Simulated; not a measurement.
**WSe₂: Cu on a W site**

These are results of DFT PBE+D3(BJ), scalar-relativistic, plane waves, PAW, not measurements. Settings: 420 eV cutoff, 2×2×2 k-mesh, Gaussian smearing of 0.01 eV, collinear spin.

Host crystal, relaxed:

```xyz
6
Lattice="3.2790 0.0000 0.0000 -1.6395 2.8397 0.0000 0.0000 0.0000 12.7928" Properties=species:S:1:pos:R:3 pbc="T T T"
W     1.6395    0.9466    3.1984
W     0.0000    1.8932    9.5944
Se    0.0000    1.8932    4.8827
Se    1.6395    0.9466   11.2787
Se    0.0000    1.8932    1.5141
Se    1.6395    0.9466    7.9101
```

Supercell of 42 atoms, rows in host cell vectors: -1 -3 0; 3 2 0; 0 0 1. Atoms relax at the host's cell, keeping the symmetry that the supercell leaves at the site. The cell is small, so energies carry finite-size errors of tenths of an eV. The host's Kohn–Sham gap is 0.87 eV.

Spin-orbit coupling is left out, which matters for the bands and energies of heavy elements.

Defect: Cu on a W site at (0.667, 0.333, 0.250) of the host cell, charge 0.

Q: Give the relaxed supercell.

A:
```
Cu W Se
1.0
     1.63952   -8.51920    0.00000
     6.55808    5.67946    0.00000
     0.00000    0.00000   12.79282
Cu W Se
1 13 28
Cartesian
  4.9186 -4.7329 3.1981
  3.2240 -1.8192 3.1981
  1.6030 0.8619 3.1981
  6.6207 -1.8127 3.1981
  4.9569 0.8521 3.1981
  1.5385 -4.7188 3.1981
  6.6497 3.7970 3.1981
  3.2789 -3.7875 9.5947
  1.6395 -0.9466 9.5947
  1.6402 -6.6248 9.5947
  4.9193 -0.9478 9.5947
  3.2802 1.8936 9.5947
  6.5566 1.8931 9.5947
  6.5571 -3.7855 9.5947
  3.2480 -3.7764 4.8284
  1.6395 -0.9466 4.9613
  1.6840 -6.5988 4.9000
  4.9199 -0.9987 4.9000
  3.2860 1.8614 4.8284
  6.5123 1.9181 4.9000
  6.5821 -3.7644 4.8284
  4.9186 -4.7329 11.2812
  3.2789 -1.8961 11.2794
  1.6422 0.9480 11.2794
  6.5608 -1.8940 11.2810
  4.9165 0.9446 11.2810
  1.6389 -4.7301 11.2810
  6.5556 3.7879 11.2794
  3.2480 -3.7764 1.5678
  1.6395 -0.9466 1.4349
  1.6840 -6.5988 1.4962
  4.9199 -0.9987 1.4962
  3.2860 1.8614 1.5678
  6.5123 1.9181 1.4962
  6.5822 -3.7644 1.5678
  4.9186 -4.7329 7.9082
  3.2789 -1.8961 7.9100
  1.6422 0.9480 7.9100
  6.5608 -1.8940 7.9084
  4.9165 0.9446 7.9084
  1.6389 -4.7301 7.9084
  6.5556 3.7879 7.9100
```
Around the defect: 6 Se at 2.52 Å. The run ended with a moment of 3.00 μB, which may not be the ground spin state.

Wall times with 42 atoms in the input, where recorded: PBE+D3(BJ) single point, 11 s; PBE+D3(BJ) relaxation (3 runs), 2.7 to 4.1 min each. They ran on 4 threads of Intel Xeon 6975P-C (Granite Rapids). Launch command: `dft run input.yaml --threads 4 --pin off --max-ram 10240MiB --backend cpu --events-out ev --progress --plain --runs-dir out`. Each time covers all that its run computed. The machines were shared with other jobs. The program was a development build.
